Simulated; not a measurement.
What moves the field gradients of Na₄Ti₅O₁₂?

Cell of run 1: a computed structure from the Materials Project (it need not be an observed phase).

```cif
data_Na4Ti5O12
_symmetry_space_group_name_H-M 'P-3'
_symmetry_Int_Tables_number 147
_cell_length_a 5.3154
_cell_length_b 5.3154
_cell_length_c 9.5436
_cell_angle_alpha 90.000
_cell_angle_beta 90.000
_cell_angle_gamma 120.000
loop_
_atom_site_label
_atom_site_type_symbol
_atom_site_symmetry_multiplicity
_atom_site_Wyckoff_symbol
_atom_site_fract_x
_atom_site_fract_y
_atom_site_fract_z
Na1 Na 2 d 0.6667 0.3333 0.4005
Na3 Na 2 c 0.0000 0.0000 0.8099
Ti5 Ti 2 d 0.3333 0.6667 0.9720
Ti6 Ti 1 b 0.0000 0.0000 0.5000
Ti7 Ti 2 d 0.3333 0.6667 0.2823
O10 O 6 g 0.4275 0.0166 0.8778
O13 O 6 g 0.7632 0.0953 0.6213
```

One atom of each set is listed.

All runs are DFT with the program (plane waves and PAW, scalar-relativistic unless spin–orbit coupling is named, Γ-centred meshes, Fermi–Dirac smearing where given) in this cell.

Run 1: PBE, atoms as given; 420 eV, 5×5×3 k-points, smearing 0.02 eV.
Run 2: r2SCAN, atoms as given; 500 eV, 5×5×3 k-points, smearing 0.02 eV.
Run 3: PBE, atoms as given; 300 eV, 5×5×3 k-points, smearing 0.02 eV; this cutoff lies below the one recommended for these PAW files.

```
run  Na1 V_zz (η)  O10 V_zz (η)  O13 V_zz (η)
  1   1.37 (0.00)   1.55 (0.96)   1.80 (0.11)
  2             ?             ?             ?
  3   1.35 (0.00)   1.47 (0.97)   1.70 (0.09)
```

V_zz in 10²¹ V/m²; 3 of the 7 sets of like atoms are followed.

Q: Estimate the row of run 2.

A: Na1: 1.47 (0.00); O10: 1.63 (0.95); O13: 2.08 (0.10). It lies nearest to run 1, from whose tensors on these sites it differs by 0.29 at most (largest principal value of the difference, on O13). Taken one at a time, the functional (r2SCAN with its higher cutoff) moves the tensors on these sites by up to 0.29 (largest principal value of the change, on O13), the cutoff by 0.11 (O13).

In run 3 the atoms aren't at the calculated equilibrium (largest force 0.36 eV/Å).

Run times: 3 timed runs behind this (inputs of 21 atoms) needed 28 to 66 s of wall time each, on one thread of Arm Neoverse V1. Launch command: `dft run input.yaml --threads 1 --pin off --max-ram 2560MiB --backend cpu --events-out ev --progress --plain --runs-dir out`. The hosts were shared, so the times are rough. The program was a development build.
